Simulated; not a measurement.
# CoTe2 (Pnnm): equation of state

How stiff is CoTe2 (Pnnm)? Energies and pressures are computed at volumes on both sides of the relaxed cell and fitted.

Computed with an electronic-structure code (DFT PBE+U (U_eff = 3.3 eV on Co 3d), scalar-relativistic, plane waves, PAW, unless a step's input says otherwise).

These runs use a low cutoff (300 eV) and a coarse mesh on purpose, to show what cheap settings give: their numbers aren't properties of the material.

## Step 1: Starting point

The structure is orthorhombic, space group Pnnm (No. 58). Conventional cell: a = 5.407 Å, b = 6.510 Å, c = 4.035 Å, α = 90.00°, β = 90.00°, γ = 90.00°. Co (site symmetry 2/m) is surrounded by 6 Te at 2.67 to 2.68 Å. Te (site symmetry m) is surrounded by 3 Co at 2.67 to 2.68 Å and 1 Te at 2.87 Å.

As a file:

```cif
data_structure
_symmetry_space_group_name_H-M 'P 1'
_symmetry_Int_Tables_number 1
_cell_length_a 5.4074
_cell_length_b 6.5101
_cell_length_c 4.0352
_cell_angle_alpha 90.000
_cell_angle_beta 90.000
_cell_angle_gamma 90.000
_cell_volume 142.05
loop_
_atom_site_label
_atom_site_type_symbol
_atom_site_fract_x
_atom_site_fract_y
_atom_site_fract_z
_atom_site_occupancy
Co1 Co 0.00000 0.00000 0.00000 1
Co2 Co 0.50000 0.50000 0.50000 1
Te1 Te 0.21386 0.36924 0.00000 1
Te2 Te 0.28614 0.86924 0.50000 1
Te3 Te 0.78614 0.63076 0.00000 1
Te4 Te 0.71386 0.13076 0.50000 1
```

An earlier run at PBE+U (U_eff = 3.3 eV on Co 3d) left this cell at 23.675 Å³/atom and -0.02 GPa (4×4×4 mesh).

Volume factors to run: 0.980, 1.020, 0.960, 1.040.

## Step 2: At 0.980 of the relaxed volume

Contents of input.yaml:

```yaml
crystal:
  lattice:
    - [5.3711019653, 0.0, 0.0]
    - [0.0, 6.4663825531, 0.0]
    - [0.0, 0.0, 4.0081377329]
  atoms:
    - { symbol: Co, position: [0.0, 0.0, 0.0], spin: 1.55 }
    - { symbol: Co, position: [0.5, 0.5, 0.5], spin: 1.55 }
    - { symbol: Te, position: [0.2138626415, 0.3692441367, 0.0] }
    - { symbol: Te, position: [0.2861373585, 0.8692441367, 0.5] }
    - { symbol: Te, position: [0.7861373585, 0.6307558633, 0.0] }
    - { symbol: Te, position: [0.7138626415, 0.1307558633, 0.5] }
basis:
  ecutwfc: 300
  ecutrho_ratio: 4
kpoints:
  mp_grid: { grid: [4, 4, 4] }
hamiltonian:
  xc: pbe
  hubbard:
    sites:
      - { species: Co, l: d, u_eff: 3.3, starting_ns: start.occupation_matrices }
    ns_hold: { iters: 6 }
scf:
  occupations: { method: gaussian, width: 0.05 }
  lower_state_search: "off"
output:
  forces: true
  stress: true
  eigenvalues: true
  populations: true
magnetization:
  spin_polarized: true
relax:
  f_tol: 0.01
  max_steps: 40
  cell: { stress_tol: 0.1, fix: [volume] }
```

The open shells start from the occupation matrices of the run at the neighbouring geometry (file start.occupation_matrices).

Launch:

```bash
> dft run input.yaml --threads 4 --pin off --max-ram 10240MiB --backend cpu --events-out ev --progress --plain --runs-dir out
```

What it wrote:

```text
Warning: basis.ecutwfc = 300 eV is below the records' recommended 420 eV, and the density's cutoff is lower with it unless basis.ecutrho_ratio is high enough to keep the records' density cutoff: compare with a run at a higher cutoff
Warning: basis.ecutrho_ratio = 4 (ecutrho = 1200 eV) is below the records' recommended 1680 eV
Warning: RAYON_NUM_THREADS=4 ignored (pool sized by the plan → 4); use --threads N
Co: projections on atomic orbitals take those of the free atom [Ne] 3s2 3p6 3d7 4s2, of charge +0.00 (hamiltonian.pseudopotentials.projection_atoms); the dataset's partial waves leave at most 1.4e-6 of an orbital's norm unspanned inside its sphere
Te: projections on atomic orbitals take those of the free atom [Kr] 4d10 5s2 5p4, of charge +0.00 (hamiltonian.pseudopotentials.projection_atoms); the dataset's partial waves leave at most 7.8e-6 of an orbital's norm unspanned inside its sphere
hamiltonian.hubbard.sites[].starting_ns: atoms 0, 1 take their starting occupation matrices from start.occupation_matrices, whose run converged (SHA-256 )
Engine: dft, aarch64-unknown-linux-gnu
Pseudopotentials: kind: paw
Pseudopotential: Co, paw, valence charge 17, recommended cutoff 420 eV (normal), Co.paw
Pseudopotential: Te, paw, valence charge 16, recommended cutoff 420 eV (normal), Te.paw
Functional definition: PBE
  parameter kappa = 0.804
  parameter beta = 0.06672455060314922
  exchange = pbe_x(kappa = kappa, mu = beta*pi^2/3)
  correlation = pbe_c(beta = beta)
Crystal: 6 atoms, lattice volume = 139.209 Å³
Basis set: ecut = 300 eV, 1663 PW (Γ), exchange–correlation on 64×80×48 points (8 copies of the dense FFT grid, shifted against one another)
Bands: 61, of which v1, the nominal top of the filled ones, is band 49 counted from 1 (48 counted from 0)
Symmetry: 8 space group operations
Space group: Pnnm (ITA 58), of the structure as read, at distance tolerance 5.2e-5 Å
Magnetic group: BNS 58.393 (UNI 491), of the structure as read, at distance tolerance 5.2e-5 Å
k-points: 27 of 64
Non-local potential: Co, projectors of the file, l = 0: 3, l = 1: 2, l = 2: 3, l = 3: 1
Non-local potential: Te, projectors of the file, l = 0: 2, l = 1: 2, l = 2: 2, l = 3: 2
PAW form: soft (Blöchl's): semilocal exchange-correlation on the pseudo side does not see the compensation charge
PAW one-centre angular grid: Co, 590 points (default); XC on 64 Gauss nodes
PAW one-centre angular grid: Te, 590 points (default); XC on 64 Gauss nodes
Initial density: superposition of atomic densities (chi_scale 0.1, normalization cell)
Starting moments: Σ|m| = 3.1 μB on 2 of 6 sites
Initial wavefunctions: pseudopotential atomic-orbital guess
Functional: x = pbe(κ = 0.804, μ = 0.2195149727645171), c = pbe(β = 0.06672455060314922)
SCF iter   1: F=—  HF=-38173.024081 eV  |F-HF|=—  |Δ(HF+E_count)|=         —  Δρ=1.32e-1 (↑5.55e-2 ↓1.32e-1)  dr2=5.19e1  dr2_m=1.98e0  M=1.483 μB ∫|m|=1.652 μB  β_m=0.30  ethr=3.10e-3  ⟨swp⟩=6.5  Hψ=11959  notcnv=0  defer=17
preconditioner: auto → Kerker (q_TF=auto, 2.573 Å⁻¹)  [metal: Δε(μ)=0.024 eV  Ē_g=9.314 eV  σ=0.050 eV  W_gap=0.26  n_scr=42 (ndim 8)  ℏωp=20.4 eV  f_vac=0.001  D(μ)=3.29/eV (n_scr^D=20)]
spin=Collinear: Kerker preconditioning applied to the charge; magnetization (m = ρ↑ − ρ↓) channel mixes plain (no charge-response kernel on spin).
SCF iter   2: F=—  HF=-38169.281291 eV  |F-HF|=—  |Δ(HF+E_count)|=    3.74e0  Δρ=4.63e-2 (↑3.24e-2 ↓4.63e-2)  dr2=3.28e0  dr2_m=2.15e-1  M=2.000 μB ∫|m|=2.964 μB  β_m=1.00  ethr=3.10e-3  ⟨swp⟩=3.0  Hψ=7085  notcnv=0  defer=329
SCF iter   3: F=—  HF=-38168.701960 eV  |F-HF|=—  |Δ(HF+E_count)|=   5.79e-1  Δρ=1.77e-2 (↑1.63e-2 ↓1.77e-2)  dr2=2.18e0  dr2_m=1.19e-2  M=2.001 μB ∫|m|=3.108 μB  β_m=1.00  ethr=3.10e-3  ⟨swp⟩=2.0  Hψ=4835  notcnv=0  defer=343
SCF iter   4: F=—  HF=-38168.130949 eV  |F-HF|=—  |Δ(HF+E_count)|=   5.71e-1  Δρ=8.06e-3 (↑8.06e-3 ↓4.79e-3)  dr2=6.64e-2  dr2_m=3.94e-2  M=2.000 μB ∫|m|=3.401 μB  β_m=1.00  ethr=2.23e-3  ⟨swp⟩=2.2  Hψ=5845  notcnv=0  defer=343
SCF iter   5: F=—  HF=-38168.185643 eV  |F-HF|=—  |Δ(HF+E_count)|=   5.47e-2  Δρ=8.99e-3 (↑6.23e-3 ↓8.99e-3)  dr2=2.73e-1  dr2_m=3.28e-3  M=2.000 μB ∫|m|=3.524 μB  β_m=1.00  ethr=6.78e-5  ⟨swp⟩=2.2  Hψ=6728  notcnv=0  defer=337
SCF iter   6: F=—  HF=-38168.197586 eV  |F-HF|=—  |Δ(HF+E_count)|=   1.19e-2  Δρ=3.30e-3 (↑3.30e-3 ↓3.09e-3)  dr2=4.56e-2  dr2_m=1.28e-4  M=2.000 μB ∫|m|=3.524 μB  β_m=0.30  ethr=6.78e-5  ⟨swp⟩=2.0  Hψ=5914  notcnv=0  defer=337
Mixer restart at iter 6: flushing history
spin-set hold released at iteration 6 (site moments contracting): the magnetisation degrees of freedom join the quasi-Newton model from the next iteration; the mixer history was flushed
SCF iter   7: F=—  HF=-38168.233328 eV  |F-HF|=—  |Δ(HF+E_count)|=   3.57e-2  Δρ=2.30e-3 (↑2.30e-3 ↓1.57e-3)  dr2=1.83e-2  dr2_m=3.78e-4  M=2.000 μB ∫|m|=3.550 μB  β_m=0.30  ethr=4.65e-5  ⟨swp⟩=1.5  Hψ=3593  notcnv=0  defer=337
Mixer restart at iter 7: flushing history
SCF iter   8: F=—  HF=-38168.270333 eV  |F-HF|=—  |Δ(HF+E_count)|=         —  Δρ=1.23e-3 (↑1.23e-3 ↓4.82e-4)  dr2=5.04e-3  dr2_m=3.04e-4  M=2.000 μB ∫|m|=3.576 μB  β_m=0.30  ethr=1.87e-5  ⟨swp⟩=2.0  Hψ=5780  notcnv=0  defer=337
SCF iter   9: F=—  HF=-38168.270401 eV  |F-HF|=—  |Δ(HF+E_count)|=   6.84e-5  Δρ=5.51e-4 (↑5.38e-4 ↓5.51e-4)  dr2=9.84e-4  dr2_m=2.47e-4  M=2.000 μB ∫|m|=3.584 μB  β_m=0.45  ethr=5.14e-6  ⟨swp⟩=1.4  Hψ=3066  notcnv=0  defer=337
SCF iter  10: F=—  HF=-38168.270856 eV  |F-HF|=—  |Δ(HF+E_count)|=   4.55e-4  Δρ=7.63e-4 (↑7.63e-4 ↓2.11e-4)  dr2=1.28e-3  dr2_m=1.64e-4  M=2.000 μB ∫|m|=3.595 μB  β_m=0.48  ethr=1.00e-6  ⟨swp⟩=2.0  Hψ=5566  notcnv=0  defer=337
SCF iter  11: F=—  HF=-38168.271089 eV  |F-HF|=—  |Δ(HF+E_count)|=   2.33e-4  Δρ=4.95e-4 (↑1.13e-4 ↓4.95e-4)  dr2=4.10e-4  dr2_m=5.59e-5  M=2.000 μB ∫|m|=3.611 μB  β_m=0.74  ethr=1.00e-6  ⟨swp⟩=2.0  Hψ=3701  notcnv=0  defer=337
SCF iter  12: F=—  HF=-38168.271132 eV  |F-HF|=—  |Δ(HF+E_count)|=   4.31e-5  Δρ=1.36e-4 (↑1.36e-4 ↓5.78e-5)  dr2=3.97e-5  dr2_m=2.64e-6  M=2.000 μB ∫|m|=3.618 μB  β_m=0.87  ethr=4.18e-7  ⟨swp⟩=1.9  Hψ=3708  notcnv=0  defer=337
SCF iter  13: F=—  HF=-38168.271140 eV  |F-HF|=—  |Δ(HF+E_count)|=   8.00e-6  Δρ=9.04e-5 (↑9.04e-5 ↓7.30e-5)  dr2=2.80e-5  dr2_m=1.38e-7  M=2.000 μB ∫|m|=3.620 μB  β_m=0.93  ethr=4.05e-8  ⟨swp⟩=1.1  Hψ=3003  notcnv=0  defer=337
SCF iter  14: F=—  HF=-38168.271138 eV  |F-HF|=—  |Δ(HF+E_count)|=   1.66e-6  Δρ=8.35e-6 (↑7.13e-6 ↓8.35e-6)  dr2=5.60e-7  dr2_m=1.54e-8  M=2.000 μB ∫|m|=3.620 μB  β_m=0.97  ethr=2.86e-8  ⟨swp⟩=2.0  Hψ=3399  notcnv=0  defer=337
iter 15 did not close the SCF: its close was put off until two iterations running show no level that it waits for move by more than its bar (scf_convergence_deferred on its scf_iter line)
SCF iter  15: F=-38168.271138 eV  HF=-38168.271138 eV  |F-HF|=2.03e-8  |Δ(HF+E_count)|=   3.68e-7  Δρ=5.71e-6 (↑5.71e-6 ↓4.44e-6)  dr2=9.72e-8  dr2_m=5.55e-9  M=2.000 μB ∫|m|=3.620 μB  β_m=0.98  ethr=1.02e-10  ⟨swp⟩=9.2  Hψ=14966  notcnv=0
iter 16 did not close the SCF: its close was put off until two iterations running show no level that it waits for move by more than its bar (scf_convergence_deferred on its scf_iter line)
SCF iter  16: F=-38168.271139 eV  HF=-38168.271139 eV  |F-HF|=1.29e-8  |Δ(HF+E_count)|=   6.82e-8  Δρ=2.71e-6 (↑2.49e-6 ↓2.71e-6)  dr2=2.24e-8  dr2_m=1.14e-9  M=2.000 μB ∫|m|=3.620 μB  β_m=0.99  ethr=9.92e-11  ⟨swp⟩=2.0  Hψ=9430  notcnv=0
SCF iter  17: F=-38168.271139 eV  HF=-38168.271139 eV  |F-HF|=4.03e-9  |Δ(HF+E_count)|=   1.70e-8  Δρ=1.51e-6 (↑1.49e-6 ↓1.51e-6)  dr2=7.18e-9  dr2_m=3.52e-10  M=2.000 μB ∫|m|=3.620 μB  ethr=2.28e-11  ⟨swp⟩=2.0  Hψ=9040  notcnv=0
SCF 1 converged in 17 iterations: F = -38168.271139 eV  dr2 = 7.18e-9
relax step   1: F+E_penalty+E_count = -38168.27113855 eV  Δ(F+E_penalty+E_count) = +0.000e0 eV  max|allowed force component| = 4.794e-2 eV/Å  Δτ_max = 0.0000 Å  P = +1.300 GPa  Ω = 139.209 Å³  fix = [volume]  reactions: volume +1.300 GPa  (17 SCF iters, dr2 threshold 1.00e-7 eV, accepted)
[... 22 lines left out ...]
relax step   2: F+E_penalty+E_count = -38168.26866704 eV  Δ(F+E_penalty+E_count) = +2.472e-3 eV  max|allowed force component| = 8.896e-2 eV/Å  Δτ_max = 0.0181 Å  P = +1.003 GPa  Ω = 139.209 Å³  fix = [volume]  (14 SCF iters, dr2 threshold 1.44e-7 eV, rejected (line search))
[... 24 lines left out ...]
relax step   3: F+E_penalty+E_count = -38168.27194255 eV  Δ(F+E_penalty+E_count) = -8.040e-4 eV  max|allowed force component| = 8.559e-3 eV/Å  Δτ_max = 0.0071 Å  P = +1.187 GPa  Ω = 139.209 Å³  energy of the carried Pulay correction = +5.732e-14 eV  fix = [volume]  reactions: volume +1.187 GPa  (19 SCF iters, accepted)
[... 20 lines left out ...]
relax step   4: F+E_penalty+E_count = -38168.26964569 eV  Δ(F+E_penalty+E_count) = +2.297e-3 eV  max|allowed force component| = 8.312e-3 eV/Å  Δτ_max = 0.0000 Å  P = +1.196 GPa  Ω = 139.209 Å³  fix = [volume]  reactions: volume +1.196 GPa  stress off target by 2.82e-2 GPa on what of the cell is left free  SCF on the basis re-selected at this cell (its energy is not comparable with the rows above)  (14 SCF iters)
basis re-selected at this cell: Δ(F+E_penalty+E_count) = +2.297e-3 eV, ΔP = +0.009 GPa vs the last step (what re-selecting the basis moved, of the pressure what is left beyond the Pulay correction that the steps carried, after the strain that the cell walked since its last selection, with what the two solves' SCF thresholds leave and, on support functions, any second-order correction that the steps lacked; it is no measure of the basis error at this ecutwfc). This SCF's stress stands 2.82e-2 GPa from its target on what of the cell is left free (relax.cell.stress_tol is 1.00e-1 GPa) and its largest allowed force component is 8.31e-3 eV/Å (relax.f_tol is 1.00e-2 eV/Å): within both
SCF converged after 14 iterations
Magnetization: 2.0003 μB (50.0001 up, 47.9999 down)
Absolute magnetization: 3.6211 μB (∫|ρ↑−ρ↓|, with the PAW one-centre terms)
Spin contamination: 0.5856 ħ² per cell (⟨S²⟩ above its minimum at these occupations)
Per-site moments (μB) at R_I (Å): [(1.3816665419556098, 1.0912225742020456), (1.3816665419556087, 1.0912225742020456), (-0.1022576742611502, 1.0912225742020456), (-0.10225767426115016, 1.0912225742020456), (-0.10225767426115011, 1.0912225742020456), (-0.10225767426115022, 1.0912225742020456)]
Free energy (F): -38168.269646 eV
Harris-Foulkes:  -38168.269646 eV  (|F-HF|=7.28e-12)
Internal energy: -38168.266179 eV  (E = F + TS)
E sigma→0 (E₀):  -38168.267912 eV
Entropy (-TS):   -0.003467 eV (-0.578 meV/atom)
Fermi energy:    11.814494 eV
--- Per-component energies (eV) ---
  E_band       = -1576.047816
  E_kinetic    = 1632.676861
  E_local      = -12046.495911  (includes V_loc(G=0)·N_el)
  E_nonlocal   = -285.068025
  E_hartree    = 6268.813802
  E_xc         = -812.407874
  E_vxc        = -823.306736  (∫ρ·V_xc dr)
  E_hubbard    = 2.675593  (on-site DFT+U / exact-exchange correction)
  E_vhub       = -20.934845  (the Hubbard potential's part of the band-sum identity)
  E_paw        = -21717.630618  (= ΣΔE_a)
  E_vpaw       = -2570.530860  (= ΣTr[D̂ρ^β])
  E_aug_tail   = -0.015601  (compensation charges beyond the density's cutoff)
  E_ewald      = -11210.814407
  E_smearing   = -0.003467  (= −TS)
  E_closure    = 0.000000  (closes the sum)
  Σ components = -38168.269646   (vs F -38168.269646, Δ=0.00e0)
--- Specified on-site occupations, and those of the state reported ---
  electrons in the specified blocks: 15.9063 specified, 15.9309 found
  site 0 (l=d) ↓: largest change of an orbital's occupation 0.0186; electrons 3.2657 specified, 3.2878 found; spectral distance 0.0207
  site 1 (l=d) ↓: largest change of an orbital's occupation 0.0186; electrons 3.2657 specified, 3.2878 found; spectral distance 0.0207
  site 0 (l=d) ↑: largest change of an orbital's occupation 0.0051; electrons 4.6875 specified, 4.6777 found; spectral distance 0.0055
  site 1 (l=d) ↑: largest change of an orbital's occupation 0.0051; electrons 4.6875 specified, 4.6777 found; spectral distance 0.0055
--- Forces (eV/Å), atoms counted from 1 ---
  atom   1  Co    -0.00000000    -0.00000000     0.00000000
  atom   2  Co     0.00000000     0.00000000     0.00000000
  atom   3  Te    -0.00831167     0.00024755     0.00000000
  atom   4  Te     0.00831167     0.00024755    -0.00000000
  atom   5  Te     0.00831167    -0.00024755    -0.00000000
  atom   6  Te    -0.00831167    -0.00024755     0.00000000
  max |Σ_I F_I| component: 1.73e-18 eV/Å
--- Stress (GPa, compression-positive) ---
        1.224383      -0.000000      -0.000000
       -0.000000       1.192631      -0.000000
       -0.000000      -0.000000       1.171441
  P = ⅓ Tr σ = 1.1962 GPa (11.962 kbar)
--- Band table (eV; the first three rows and the last of 54) ---
  k-point 0 ↑: bands = ["-83.0132", "-83.0076", "-46.3996", "-46.3981", "-46.3469", "-46.3467", "-46.3121", "-46.3102", "-25.4211", "-25.4189", "-25.3503", "-25.3445", "-25.3260", "-25.3243", "-25.3218", "-25.3218", "-25.3201", "-25.3147", "-25.2919", "-25.2891", "-25.1924", "-25.1906", "-25.1878", "-25.1870", "-25.1844", "-25.1821", "-25.1814", "-25.1808", "-1.6592", "0.2914", "1.2412", "1.7705", "5.7760", "6.7863", "7.4170", "7.9547", "7.9780", "8.1546", "8.3843", "8.9853", "9.1058", "9.1318", "9.2324", "9.2373", "9.3929", "9.4100", "9.5024", "10.4735", "11.5762", "13.1553", "13.3114", "13.3770", "13.5892", "14.7726", "15.2176", "16.2999", "16.9962", "17.3838", "17.4154", "18.6207", "18.8138"]
[... 3 lines left out ...]
Occupation matrices written to <dir>
--- Relaxed structure (3 steps of the walk, 2 accepted, 1 SCFs on fresh bases) ---
  F+E_penalty+E_count = -38168.26964569 eV   max|allowed force component| = 8.312e-3 eV/Å   (the final SCF, on the basis selected at the relaxed cell)
  cell:  # Å, volume = 139.2090 Å³
    - [5.372308050922439, -1.9959427188591774e-34, 1.596754175087342e-33]
    - [-2.4029573926543535e-34, 6.463300098037783, -3.8447318282469656e-33]
    - [1.1915637983937842e-33, -2.3831275967875684e-33, 4.009149022388406]
  atoms:
    - { symbol: Co, position: [2.691445639994652e-20, -2.2355666166925338e-20, -9.273015376718553e-69] }
    - { symbol: Co, position: [0.5, 0.5000000000000001, 0.5] }
    - { symbol: Te, position: [0.21465621383484793, 0.36835673902602195, -2.4025246545030324e-35] }
    - { symbol: Te, position: [0.28534378616515205, 0.8683567390260222, 0.5] }
    - { symbol: Te, position: [0.7853437861651521, 0.631643260973978, 4.276423536147513e-50] }
    - { symbol: Te, position: [0.7146562138348479, 0.13164326097397816, 0.5] }
--- Löwdin populations: 6 sites ---
  site symbol       q [e]    m [muB]
     0     Co     16.6261     1.3922
     1     Co     16.6261     1.3922
     2     Te     16.0477    -0.1900
     3     Te     16.0477    -0.1900
     4     Te     16.0477    -0.1900
     5     Te     16.0477    -0.1900
  spilling = 0.005682 (of n_electrons = 98.000000)
```

Run time: 30 s. Hardware: 4 threads of Arm Neoverse V2, shared host; peak memory 0.65 GiB.

How the relaxation went:

| step | energy from step 1 (meV/atom) | largest force component (eV/Å) | pressure (GPa) | volume (Å³/atom) |
| --- | --- | --- | --- | --- |
| 1 | 0.0 | 0.048 | 1.30 | 23.202 |
| 2 | 0.4 | 0.089 | 1.00 | 23.202 |
| 3 | -0.1 | 0.009 | 1.19 | 23.202 |
| 4 | 0.2 | 0.008 | 1.20 | 23.202 |

Step 1 is the start. Step 2 was tried and not accepted. Step 4 repeats the geometry before it on a plane-wave basis chosen anew for the final cell, which shifts the energy by +0.4 meV/atom. The run keeps the 8 symmetry operations that it found, so it can't reach a distortion that breaks them.

This gives: volume 23.202 Å³/atom, pressure 1.20 GPa, no gap, moments in the atoms' spheres Co 1.38; Te -0.10 μB.

(Continued in part 2 of 4.)
